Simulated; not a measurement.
The system is LuSi2Rh2.

```
CELL_PARAMETERS angstrom
-2.00250 2.00250 4.91500
2.00250 -2.00250 4.91500
2.00250 2.00250 -4.91500
ATOMIC_POSITIONS crystal
Lu 0.00000 0.00000 0.00000
Rh 0.25000 0.75000 0.50000
Rh 0.75000 0.25000 0.50000
Si 0.63800 0.63800 0.00000
Si 0.36200 0.36200 0.00000
```

| Quantity | Value |
| --- | --- |
| Program | unnamed code |
| Task | relaxation of cell and atoms |
| Functional | RPBE |
| Dispersion | D3(BJ) |
| Potentials or basis | built-in PAW |
| Cutoff | 420 eV (not typed: the program's choice for these potentials) |
| k mesh | 9 × 9 × 9 |
| Occupations | fermi-dirac, width 0.05 eV |
| Spin | no spin polarisation |

At the start: volume 15.77 Å³/atom.

How do energy, volume and symmetry change on relaxing?

It ends after 7 steps and the volume is 13.76 Å³/atom (-12.7 %); space group I4/mmm (No. 139, to 0.05 Å).

Step by step:
```csv
step,energy change (eV),largest force (eV/Å),volume (Å³)
1,0.0000,3.6548,78.84
2,-1.6088,0.3384,69.83
3,-1.6218,0.4101,68.20
4,-1.6394,0.1328,68.68
5,-1.6398,0.0587,68.81
6,-1.6399,0.0002,68.80
7,-1.6343,0.0012,68.80
```

Final structure:
```
Lu Rh Si
1.0
    -1.90981    1.90981    4.71555
     1.90981   -1.90981    4.71555
     1.90981    1.90981   -4.71555
Lu Rh Si
1 2 2
Cartesian
  0.0000 0.0000 0.0000
  1.9098 0.0000 2.3578
  0.0000 1.9098 2.3578
  0.0000 0.0000 5.8127
  0.0000 0.0000 3.6184
```

Caveat: the plane-wave basis is chosen anew once the cell has moved, so the energies of steps on either side of that aren't comparable; the volume moved by -13 % from the deposited cell, more than functionals usually miss; the PAW data sets come from PBE, with cores solved anew for the run's functional, which leaves a small shift of forces and pressure.

Time and hardware: the RPBE+D3(BJ) cell relaxation behind this (5 atoms in its input) took 24 s (wall time) on 2 threads of Intel Xeon 6975P-C (Granite Rapids), with a peak memory of 0.53 GiB. The command was `dft run input.yaml --threads 2 --pin off --max-ram 5632MiB --backend cpu --events-out ev --progress --plain --runs-dir out`. The host was shared, and the program was a development build.
